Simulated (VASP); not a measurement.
Crystal: Ti2O.

```
Ti O
1.0
     2.91940    0.00000    0.00000
    -1.45970    2.52827    0.00000
     0.00000    0.00000    4.71300
Ti O
2 1
Direct
  0.33333 0.66667 0.72126
  0.66667 0.33333 0.27874
  0.00000 0.00000 0.00000
```

Base run:

- Program: VASP 6.6.1
- Functional: PW91
- Potentials or basis: VASP PAW PBE potentials, release 64 (Ti_sv, O)
- Cutoff: 520 eV
- k mesh: 10 × 10 × 6
- Occupations: fermi-dirac, width 0.05 eV
- Spin: no spin polarisation

Its results: pressure 11.8 GPa; largest force 1.051 eV/Å.

The run is repeated on the same cell with these changes: functional from PW91 to RPBE. What comes out?

Pressure 16.9 GPa; largest force 0.935 eV/Å.

RPBE binds less tightly than PW91, so the same cell stands under more pressure.

Caveats: the PAW data sets were made with another functional, which shifts forces and pressure a little.

Wall times with 3 atoms in the input: RPBE band structure, 95 s; PW91 band structure, 96 s. They ran on one MPI rank of Intel Xeon 6975P-C (Granite Rapids). Each time covers all that its run computed. The hosts were shared with other jobs, which can slow a run.
